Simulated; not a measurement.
# Which start gave this state of VS?

System: VS, a measured crystal structure (space group P6_3/mmc); the cell holds 4 atoms. The computed pressure is over 10 GPa in size, so the cell is far from the computed equilibrium volume. Source: COD entry 1010579; the sample's temperature and pressure aren't taken into account, and it need not be the stable phase.

```yaml
crystal:
  lattice:
    - [3.34000, 0.00000, 0.00000]
    - [-1.67000, 2.89252, 0.00000]
    - [0.00000, 0.00000, 5.78500]
  atoms:
    - { symbol: V, position: [0.00000, 0.00000, 0.00000] }
    - { symbol: V, position: [0.00000, 0.00000, 0.50000] }
    - { symbol: S, position: [0.33333, 0.66667, 0.25000] }
    - { symbol: S, position: [0.66667, 0.33333, 0.75000] }
```

Numbers behind element symbols give the atom's place in this list.

These are results of DFT, r2SCAN, PAW, plane waves, scalar-relativistic, not measurements.

```json
{
 "Plane-wave cutoff": "500 eV",
 "k-point mesh": "7×7×4 (Γ-centred)",
 "Occupations": "Fermi–Dirac smearing, 0.05 eV",
 "Valence electrons": "38"
}
```

The total moment includes the space between the atomic spheres.

r2SCAN tends to overstate moments and magnetic energies in itinerant metals.

The mesh is too coarse to rank close states of a metal with certainty: differences of some tens of meV/atom may change, at times in sign.

In a plain SCF nothing is tried after convergence. By default the program goes on after convergence only on a hint of a lower state. With a search on, the program may also reshape the start on open shells. Ends within 0.2 meV/atom and 0.1 μB count as one state.

One run gave this history:

```json
{"iteration": "1", "Harris–Foulkes energy + 7650 (eV)": "0.3302", "largest residual (eV)": "5.52e+00", "M (μB)": "2.08", "absolute moment (μB)": "2.25"}
{"iteration": "2", "Harris–Foulkes energy + 7650 (eV)": "0.2779", "largest residual (eV)": "5.30e+00", "M (μB)": "1.50", "absolute moment (μB)": "1.82"}
{"iteration": "3", "Harris–Foulkes energy + 7650 (eV)": "0.3805", "largest residual (eV)": "7.72e-01", "M (μB)": "1.94", "absolute moment (μB)": "2.20"}
{"iteration": "4", "Harris–Foulkes energy + 7650 (eV)": "0.3708", "largest residual (eV)": "1.34e-01", "M (μB)": "1.85", "absolute moment (μB)": "2.16"}
{"iteration": "5", "Harris–Foulkes energy + 7650 (eV)": "0.3193", "largest residual (eV)": "8.11e-02", "M (μB)": "1.74", "absolute moment (μB)": "2.12"}
{"iteration": "6", "Harris–Foulkes energy + 7650 (eV)": "0.3054", "largest residual (eV)": "9.13e-03", "M (μB)": "1.73", "absolute moment (μB)": "2.16"}
{"iteration": "7", "Harris–Foulkes energy + 7650 (eV)": "0.2909", "largest residual (eV)": "9.12e-03", "M (μB)": "1.65", "absolute moment (μB)": "2.24"}
{"iteration": "11", "Harris–Foulkes energy + 7650 (eV)": "0.2441", "largest residual (eV)": "3.44e-02", "M (μB)": "1.26", "absolute moment (μB)": "2.49"}
{"iteration": "14", "Harris–Foulkes energy + 7650 (eV)": "0.2035", "largest residual (eV)": "4.03e-02", "M (μB)": "1.06", "absolute moment (μB)": "2.69"}
{"iteration": "17", "Harris–Foulkes energy + 7650 (eV)": "0.2003", "largest residual (eV)": "4.77e-02", "M (μB)": "0.82", "absolute moment (μB)": "2.90"}
{"iteration": "20", "Harris–Foulkes energy + 7650 (eV)": "0.2221", "largest residual (eV)": "2.77e-02", "M (μB)": "1.10", "absolute moment (μB)": "2.58"}
{"iteration": "24", "Harris–Foulkes energy + 7650 (eV)": "0.2852", "largest residual (eV)": "1.44e-02", "M (μB)": "2.26", "absolute moment (μB)": "2.40"}
{"iteration": "27", "Harris–Foulkes energy + 7650 (eV)": "0.2923", "largest residual (eV)": "7.55e-02", "M (μB)": "1.65", "absolute moment (μB)": "1.96"}
{"iteration": "30", "Harris–Foulkes energy + 7650 (eV)": "0.2906", "largest residual (eV)": "7.57e-03", "M (μB)": "1.83", "absolute moment (μB)": "2.04"}
{"iteration": "33", "Harris–Foulkes energy + 7650 (eV)": "0.2882", "largest residual (eV)": "1.32e-03", "M (μB)": "2.12", "absolute moment (μB)": "2.30"}
{"iteration": "37", "Harris–Foulkes energy + 7650 (eV)": "0.2879", "largest residual (eV)": "1.09e-04", "M (μB)": "2.09", "absolute moment (μB)": "2.32"}
{"iteration": "40", "Harris–Foulkes energy + 7650 (eV)": "0.2879", "largest residual (eV)": "6.94e-07", "M (μB)": "2.07", "absolute moment (μB)": "2.31"}
{"iteration": "43", "Harris–Foulkes energy + 7650 (eV)": "0.2879", "largest residual (eV)": "5.53e-09", "M (μB)": "2.07", "absolute moment (μB)": "2.31"}
```

It ended magnetic with very unequal moments on like atoms, site moments V1 1.70, V2 0.04 μB, total 2.07 μB per cell, no gap on the k-mesh.

Question: These set-ups ended in different states. Which one gave the run above?
A. a moment on one site alone, plain SCF [V1 2.00 μB]
B. opposed moments +-, default search for lower states [V1 2.00, V2 -2.00 μB]
C. parallel moments scaled by 0.1, plain SCF [V1 0.20, V2 0.20 μB]

Answer: A. The others ended as follows, with energies against this run: “opposed moments +-, default search for lower states” antiferromagnetic, -105 meV/atom; “parallel moments scaled by 0.1, plain SCF” ferromagnetic, -65.4 meV/atom.

Time and hardware: 3 timed runs behind this (inputs of 4 atoms) took 14 to 38 s of wall time each, on 2 threads (processor not recorded). The program was a development build.
